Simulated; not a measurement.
**Property card for MnSe**

These are results of DFT r2SCAN, scalar-relativistic, plane waves, PAW, not measurements.

Plane waves to 500 eV, a k mesh through Γ of 10×10×10 on the computed 2-atom cell and Gaussian smearing (0.02 eV); collinear spin from starting moments 4.86 0 μB.

The structure is relaxed at this level of theory with its symmetry kept. This zinc-blende form isn't the usual stable structure of the compound.

```yaml
crystal:
  lattice:
    - [0.00000, 2.96101, 2.96101]
    - [2.96101, 0.00000, 2.96101]
    - [2.96101, 2.96101, 0.00000]
  atoms:
    - { symbol: Mn, position: [0.00000, 0.00000, 0.00000] }
    - { symbol: Se, position: [0.75000, 0.75000, 0.75000] }
```

```json
{
  "Space group": "F-43m (No. 216)",
  "Volume per atom": "25.96 Å³",
  "Formation energy from the elements' standard states (uncorrected)": "-0.927 eV/atom",
  "Generalised Kohn–Sham band gap": "0.82 eV, indirect from Γ to X",
  "Löwdin character of the top 1 eV of the valence band": "Se 4p 69 %, Mn 3d 27 %",
  "Löwdin character of the lowest 1 eV of the conduction band": "Mn 3d 88 %, unprojected 9 %",
  "Electron masses at the edge by Cartesian direction of the standard setting (m_e; degenerate bands sorted by energy; no spin-orbit coupling)": "x: 2.2; y: 4.2; z: 4.2",
  "Hole masses at the edge by Cartesian direction of the standard setting (m_e; degenerate bands sorted by energy; no spin-orbit coupling)": "x: 0.59, 0.59, 0.12; y: 0.59, 0.59, 0.12; z: 0.59, 0.59, 0.12",
  "Bulk modulus": "55 GPa",
  "Its pressure derivative": "4.3",
  "Bader charges (e)": "Mn (1 in the cell) 1.16, Se (1 in the cell) -1.16",
  "Total moment": "5.00 μB per cell",
  "Site moments (μB; atoms counted from 1 over the whole cell)": "Mn (atom 1) 4.42, Se (atom 2) 0.07"
}
```

The state reached may not be the lowest one.

Only this magnetic start was tried.

Cost: 8 runs of about 15 core-minutes in all, on Intel Xeon Processor @ 2.50GHz (Skylake/Cascade Lake) (shared hosts).